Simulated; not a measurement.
All cells below were computed with PBE (plane-wave PAW, no spin polarisation, atoms fixed as given).

Task: Which of them gave these results: no gap, pressure 11.8 GPa, largest force 0.00 eV/Å, largest positive Bader charge +1.62 e?
A.
CsBr3 (420 eV, 5×5×7 mesh on the cell that ran, as a rule the primitive one, cold 0.2373 eV)
```
Br Cs
1.0
     8.22380    0.00000    0.00000
    -4.11190    7.12202    0.00000
     0.00000    0.00000    4.69454
Br Cs
6 2
Direct
  0.38770 0.30190 0.25000
  0.08580 0.38770 0.75000
  0.69810 0.08580 0.25000
  0.61230 0.69810 0.75000
  0.91420 0.61230 0.25000
  0.30190 0.91420 0.75000
  0.33330 0.66670 0.25000
  0.66660 0.33330 0.75000
```
B.
ThOs2 (420 eV, 8×8×8 mesh on the cell that ran, as a rule the primitive one, fermi-dirac 0.0982 eV)
```
Os Th
1.0
     0.00000    3.87568    3.87568
     3.87568    0.00000    3.87568
     3.87568    3.87568    0.00000
Os Th
4 2
Cartesian
  4.8446 4.8446 4.8446
  4.8446 2.9068 2.9068
  2.9068 2.9068 4.8446
  2.9068 4.8446 2.9068
  0.0000 0.0000 0.0000
  1.9378 1.9378 1.9378
```
C.
YIr2 (420 eV, 8×8×8 mesh on the cell that ran, as a rule the primitive one, fermi-dirac 0.1 eV)
```cif
data_structure
_symmetry_space_group_name_H-M 'Fd-3m:1'
_symmetry_Int_Tables_number 227
_cell_length_a 7.4485
_cell_length_b 7.4485
_cell_length_c 7.4485
_cell_angle_alpha 90.000
_cell_angle_beta 90.000
_cell_angle_gamma 90.000
_cell_volume 413.24
loop_
_atom_site_label
_atom_site_type_symbol
_atom_site_symmetry_multiplicity
_atom_site_Wyckoff_symbol
_atom_site_fract_x
_atom_site_fract_y
_atom_site_fract_z
_atom_site_occupancy
Y1 Y 8 b 0.00000 0.00000 0.50000 1
Ir1 Ir 16 c 0.12500 0.12500 0.12500 1
```

Result: C. The others gave ThOs2: no gap, -2.1 GPa; CsBr3: no gap, 5.1 GPa.

Origins: ThOs2, a database entry at a rescaled volume; YIr2, a database entry at a rescaled volume; CsBr3, a known structure type with other elements, at an estimated volume. Caveats for one or more cells: atoms or cell far from equilibrium; many states at the Fermi level without spin polarisation, so a magnetic state may lie lower; wide smearing.

Time and hardware: 3 timed runs behind this (inputs of 6 to 8 atoms) took 31 to 55 s of wall time each, on one thread (processor not recorded). The program was a development build.
